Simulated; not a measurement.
AlNi3 under changes of volume

One of the cells (10.932 Å³/atom); the others are scaled copies at fixed shape and fractional positions:

```xyz
4
Lattice="3.5231 0.0000 0.0000 0.0000 3.5231 0.0000 0.0000 0.0000 3.5231" Properties=species:S:1:pos:R:3 pbc="T T T"
Ni    1.7615    1.7615    0.0000
Ni    1.7615    0.0000    1.7615
Ni    0.0000    1.7615    1.7615
Al    0.0000    0.0000    0.0000
```

The cell is a database's computed one.

| Item | Value |
| --- | --- |
| Program | unnamed code |
| Functional | r2SCAN |
| Potentials or basis | all-electron LAPW, scalar-relativistic |
| Cutoff | 286 eV (chosen from the basis error) |
| Basis error allowed | 0.002 eV/atom |
| k mesh | 8 × 8 × 8 |
| Occupations | fermi-dirac, width 0.05 eV |
| Spin | collinear spin, ferromagnetic start |
| Starting moments | [1.0, 1.0, 1.0, 0.0] μB |

| volume (Å³/atom) | energy over the lowest point (meV/atom) | pressure (GPa) | moment (μB per cell) |
| --- | --- | --- | --- |
| 10.276 | ? | ? | ? |
| 10.495 | 13.46 | 9.7 | 0.86 |
| 10.713 | 3.62 | 4.9 | 0.87 |
| 10.932 | 0.00 | 0.6 | 0.88 |
| 11.151 | 1.94 | -3.3 | 0.89 |
| 11.369 | 8.85 | -6.7 | 0.90 |
| 11.588 | 20.23 | -9.8 | 0.92 |

Problem. What does the run at 10.276 Å³/atom give?

Solution. Energy over the lowest point 30.27 meV/atom; pressure 15.1 GPa; moment 0.85 μB per cell.

Worked out: A Birch-Murnaghan fit of order 3 (a polynomial in V^(-2/3)) to the other rows has its minimum at 10.96 Å³/atom with B0 = V·E''(V) = 201 GPa and B' = 4.7. It gives 30.33 meV/atom at 10.276 Å³/atom, against the run's 30.27, and -dE/dV = 15.1 GPa, against 15.1. A straight line through the other rows of the moment, of slope 0.0523 μB per Å³/atom, extrapolates to 0.85 μB, against the run's 0.85.

Energies are extrapolated to zero smearing.

Cost: 7 timed runs behind this (r2SCAN single point; inputs of 4 atoms) took 25 to 27 s of wall time each (median 25 s), on 4 threads of Arm Neoverse V1. Launch command: `dft run input.yaml --threads 4 --pin off --max-ram 12288MiB --backend cpu --events-out ev --progress --plain --runs-dir out`. The hosts were shared with other jobs. The program was a development build.
